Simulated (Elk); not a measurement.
# Nb (Fm-3m) in Elk: further runs

The runs below take Nb through band structure, with TB-mBJ.

Everything below comes from runs of Elk 11.2.3 (patched build). Logs are shortened: lines on timing, memory, paths and dates and some standing lists are left out, and cuts for length are marked.

**1. The structure**

It takes space group Fm-3m (No. 225, cubic). The conventional cell has a = 4.230 Å, b = 4.230 Å, c = 4.230 Å, α = 90.00°, β = 90.00°, γ = 90.00°. Around Nb (site symmetry m-3m) lie 12 Nb at 2.99 Å.

This isn't the form of Nb at room conditions, which is bcc.

**2. Band structure, TB-mBJ**

Input file elk.in:

```
tasks
  0
  21

xctype
  100 208 12

rgkmax
  8.0

gmaxvr
  14.0

lmaxapw
  9

lmaxo
  8

nrmtscf
  1.5

nempty
  8

epsengy
  1e-05

maxscl
  80

stype
  3

swidth
  0.001837466

mixtype
  1

beta0
  0.15

metagga
  .true.

plot1d
  10 80
  0.0 0.0 0.0
  0.5 0.0 0.5
  0.5 0.25 0.75
  0.375 0.375 0.75
  0.0 0.0 0.0
  0.5 0.5 0.5
  0.625 0.25 0.625
  0.5 0.25 0.75
  0.5 0.5 0.5
  0.375 0.375 0.75

sppath
  './'

avec
  0.00000000000 3.99677075358 3.99677075358
  3.99677075358 0.00000000000 3.99677075358
  3.99677075358 3.99677075358 0.00000000000

atoms
  1
  'Nb.in'
  1
  0.0000000000 0.0000000000 0.0000000000   0.000 0.000 0.000

ngridk
  11 11 11
```

Input file Nb.in:

```
 'Nb'                                       : spsymb
 'niobium'                                  : spname
  -41.0000                                  : spzn
   169357.9704                              : spmass
  0.312348E-06    2.6000    48.5558    600    : rminsp, rmt, rmaxsp, nrmt
  15                                        : nstsp
   1   0   1   2.00000  T                   : nsp, lsp, ksp, occsp, spcore
   2   0   1   2.00000  T
   2   1   1   2.00000  T
   2   1   2   4.00000  T
   3   0   1   2.00000  T
   3   1   1   2.00000  T
   3   1   2   4.00000  T
   3   2   2   4.00000  T
   3   2   3   6.00000  T
   4   0   1   2.00000  F
   4   1   1   2.00000  F
   4   1   2   4.00000  F
   4   2   2   3.00000  F
   4   2   3   1.00000  F
   5   0   1   1.00000  F
   1                                        : apword
    0.1500   0  F                           : apwe0, apwdm, apwve
   0                                        : nlx
   6                                        : nlorb
   0   2                                    : lorbl, lorbord
    0.1500   0  F                           : lorbe0, lorbdm, lorbve
    0.1500   1  F
   1   2                                    : lorbl, lorbord
    0.1500   0  F                           : lorbe0, lorbdm, lorbve
    0.1500   1  F
   2   2                                    : lorbl, lorbord
    0.1500   0  F                           : lorbe0, lorbdm, lorbve
    0.1500   1  F
   0   2                                    : lorbl, lorbord
    0.1500   0  F                           : lorbe0, lorbdm, lorbve
   -2.1446   0  T
   1   2                                    : lorbl, lorbord
    0.1500   0  F                           : lorbe0, lorbdm, lorbve
   -1.2440   0  T
   2   2                                    : lorbl, lorbord
    0.1500   0  F                           : lorbe0, lorbdm, lorbve
   -0.1141   0  T
```

Potentials or basis: APW+lo.

Command:

```console
OMP_NUM_THREADS=2 elk
```

INFO.OUT:

```text
┌─────────────────────────┐
│ Elk code version 11.2.3 │
└─────────────────────────┘

All units are atomic (Hartree, Bohr, etc.)

┌─────────────────────────────────────────────────┐
│ Ground-state run starting from atomic densities │
└─────────────────────────────────────────────────┘

Lattice vectors :
   0.000000000       3.996770754       3.996770754
   3.996770754       0.000000000       3.996770754
   3.996770754       3.996770754       0.000000000

Reciprocal lattice vectors :
 -0.7860327367      0.7860327367      0.7860327367
  0.7860327367     -0.7860327367      0.7860327367
  0.7860327367      0.7860327367     -0.7860327367

Unit cell volume      :    127.6902425
Brillouin zone volume :    1.942593330

Muffin-tin inner radius fraction :   0.1000000000E-01

Nuclei treated as point charges

Species : 1 (Nb)
 parameters loaded from : Nb.in
 name : niobium
 nuclear charge    :   -41.00000000
 electronic charge :    41.00000000
 atomic mass :    169357.9704
 muffin-tin radius :    2.600000000
 number of radial points in muffin-tin :   1797
 inner part over the whole radius :   0.9972119356E-02
 number on inner part of muffin-tin    :   1187
 approximate nuclear radius :   0.8268951942E-04
 number of mesh points to nuclear radius :    426
 atomic positions (lattice), magnetic fields (Cartesian) :
  1 :   0.00000000  0.00000000  0.00000000    0.00000000  0.00000000  0.00000000

Total number of atoms per unit cell :    1
Total muffin-tin volume :    73.62217664
 ratio of muffin-tin to unit cell volume :   0.5765685394

Spin treatment :
 spin-unpolarised

Number of Bravais lattice symmetries :   48
Number of crystal symmetries         :   48
Crystal has inversion symmetry
Real symmetric eigensolver will be used

k-point grid :     11    11    11
k-point offset :    0.000000000       0.000000000       0.000000000
k-point set is reduced with full crystal symmetry group
Total number of k-points :       56

Muffin-tin radius times maximum |G+k| :    8.000000000
 using average radius
Maximum |G+k| for APW functions       :    3.076923077
Maximum (1/2)|G+k|²                   :    4.733727811
Maximum |G| for potential and density :    16.00000000
Constant for pseudocharge density :   10
 order of it for each species :   17
 order of it for pair densities of each species (exact exchange by exxq0 0: 19) :   13
Radial integration step length :    1
[... 46 lines left out ...]
│ Loop number : 1 │
└─────────────────┘

Energies :
 Fermi                       :    -0.43036710897034
 sum of occupied eigenvalues :     -2410.0578705134
 electron kinetic            :      4033.6733367759
 core electron kinetic       :      3926.1461692504
 Coulomb                     :     -7798.1122170279
 Coulomb potential           :     -6108.0169227914
 nuclear-nuclear             :     -482.08626549881
 electron-nuclear            :     -8537.5958060252
 Madelung                    :     -4744.1037556322
 xc potential                :     -335.71428449786
 exchange                    :      0.0000000000000
 correlation                 :      0.0000000000000
 electron entropic           :    -0.88729927046226E-03
 total energy                :     -3764.4397675513
[... 9 lines left out ...]
Charges :
 core                        :    28.00000000
 valence                     :    13.00000000
 interstitial                :   0.4913986957
 muffin-tins (core leakage)
  species : 1 (Nb)
   atom 1                    :    40.50860130     (  0.5178772611E-07)
 total in muffin-tins        :    40.50860130
 total calculated charge     :    41.00017091
 total charge                :    41.00000000
 error                       :   0.1709066042E-03

Tran-Blaha '09 constant c :    1.437786222

┌─────────────────┐
│ Loop number : 2 │
└─────────────────┘

Energies :
 Fermi                       :    -0.24213398896564E-01
 sum of occupied eigenvalues :     -2338.4117290497
 electron kinetic            :      3980.2252050493
 core electron kinetic       :      3893.7871242998
 Coulomb                     :     -7726.7162294071
 Coulomb potential           :     -6096.5009503711
 nuclear-nuclear             :     -482.08626549881
 electron-nuclear            :     -8405.6414735779
 Madelung                    :     -4678.4657542216
 xc potential                :     -222.13598372792
 exchange                    :      0.0000000000000
 correlation                 :      0.0000000000000
 electron entropic           :    -0.80767681859557E-03
 total energy                :     -3746.4918320347
[... 9 lines left out ...]
Charges :
 core                        :    28.00000000
 valence                     :    13.00000000
 interstitial                :    1.213436242
 muffin-tins (core leakage)
  species : 1 (Nb)
   atom 1                    :    39.78656376     (  0.3081609492E-06)
 total in muffin-tins        :    39.78656376
 total calculated charge     :    41.00015963
 total charge                :    41.00000000
 error                       :   0.1596264165E-03

Tran-Blaha '09 constant c :    1.201855665

RMS change in Kohn-Sham potential (target) :    304.0227001     (   1000000.000    )
Absolute change in total energy (target)   :    17.94793552     (  0.1000000000E-05)

[... 15 loops left out; their totals and residuals stand in TOTENERGY.OUT and RMSDVS.OUT ...]

┌──────────────────┐
│ Loop number : 18 │
└──────────────────┘

Energies :
 Fermi                       :     0.38628494210275
 sum of occupied eigenvalues :     -2270.8043045793
 electron kinetic            :      3955.6889317979
 core electron kinetic       :      3875.1397401308
 Coulomb                     :     -7657.0143347922
 Coulomb potential           :     -6065.0934020584
 nuclear-nuclear             :     -482.08626549881
 electron-nuclear            :     -8297.7479061156
 Madelung                    :     -4624.4676337630
 xc potential                :     -161.39983431873
 exchange                    :      0.0000000000000
 correlation                 :      0.0000000000000
 electron entropic           :    -0.45501505100789E-03
 total energy                :     -3701.3258580094
[... 9 lines left out ...]
Charges :
 core                        :    28.00000000
 valence                     :    13.00000000
 interstitial                :    1.698859162
 muffin-tins (core leakage)
  species : 1 (Nb)
   atom 1                    :    39.30114084     (  0.8161524860E-06)
 total in muffin-tins        :    39.30114084
 total calculated charge     :    41.00011323
 total charge                :    41.00000000
 error                       :   0.1132344635E-03

Tran-Blaha '09 constant c :    1.095336526

RMS change in Kohn-Sham potential (target) :   0.3737713269E-03 (   1000000.000    )
Absolute change in total energy (target)   :   0.6782856872E-06 (  0.1000000000E-05)

Convergence targets achieved

┌──────────────────┐
│ Loop number : 19 │
└──────────────────┘

Energies :
 Fermi                       :     0.38628494216564
 sum of occupied eigenvalues :     -2270.8043040631
 electron kinetic            :      3955.6889318423
 core electron kinetic       :      3875.1397403951
 Coulomb                     :     -7657.0143344395
 Coulomb potential           :     -6065.0934022521
 nuclear-nuclear             :     -482.08626549881
 electron-nuclear            :     -8297.7479051926
 Madelung                    :     -4624.4676333135
 xc potential                :     -161.39983365326
 exchange                    :      0.0000000000000
 correlation                 :      0.0000000000000
 electron entropic           :    -0.45501503049152E-03
 total energy                :     -3701.3258576123
[... 9 lines left out ...]
Charges :
 core                        :    28.00000000
 valence                     :    13.00000000
 interstitial                :    1.698859184
 muffin-tins (core leakage)
  species : 1 (Nb)
   atom 1                    :    39.30114082     (  0.8161503260E-06)
 total in muffin-tins        :    39.30114082
 total calculated charge     :    41.00011323
 total charge                :    41.00000000
 error                       :   0.1132344624E-03

Tran-Blaha '09 constant c :    1.095336522

┌──────────────────────────────┐
│ Self-consistent loop stopped │
└──────────────────────────────┘

Wrote STATE.OUT
```

BANDLINES.OUT:

```text
0.000000000      -3.519421704
   0.000000000       2.472540179

  0.7860327367      -3.519421704
  0.7860327367       2.472540179

   1.179049105      -3.519421704
   1.179049105       2.472540179

   1.456953644      -3.519421704
   1.456953644       2.472540179

   2.290667262      -3.519421704
   2.290667262       2.472540179

   2.971391580      -3.519421704
   2.971391580       2.472540179

   3.452736362      -3.519421704
   3.452736362       2.472540179

   3.730640901      -3.519421704
   3.730640901       2.472540179

   4.286449979      -3.519421704
   4.286449979       2.472540179

   4.767794761      -3.519421704
   4.767794761       2.472540179
```

Run time: 47 s. Hardware: 2 threads of Arm Neoverse V2, shared host; peak memory 0.1 GiB.

Results:

```yaml
Band_gap_along_the_path: none (metal or under the smearing width)
Density_of_states_at_the_Fermi_level: 1.48 states/eV per cell
```

Levels at the corners of the path, in eV from the Fermi level:
```
point  band 4  band 5  band 6  band 7  band 8  band 9
    Γ  -30.44   -5.89   -0.01   -0.01   -0.01    2.56
    X  -30.84   -3.93   -3.33    3.88    4.39    4.83
    W  -30.86   -2.56   -1.13   -1.13    1.86    4.83
    K  -30.75   -3.02   -2.20    0.56    2.66    4.02
    Γ  -30.44   -5.89   -0.01   -0.01   -0.01    2.56
    L  -30.58   -3.72   -0.13   -0.13    1.60    4.34
    U  -30.75   -3.02   -2.20    0.56    2.66    4.02
    W  -30.86   -2.56   -1.13   -1.13    1.86    4.83
    L  -30.58   -3.72   -0.13   -0.13    1.60    4.34
    K  -30.75   -3.02   -2.20    0.56    2.66    4.02
```

Caveat: this is a model potential without an energy functional, so only levels have meaning.

(Part 1 of 2 ends here.)
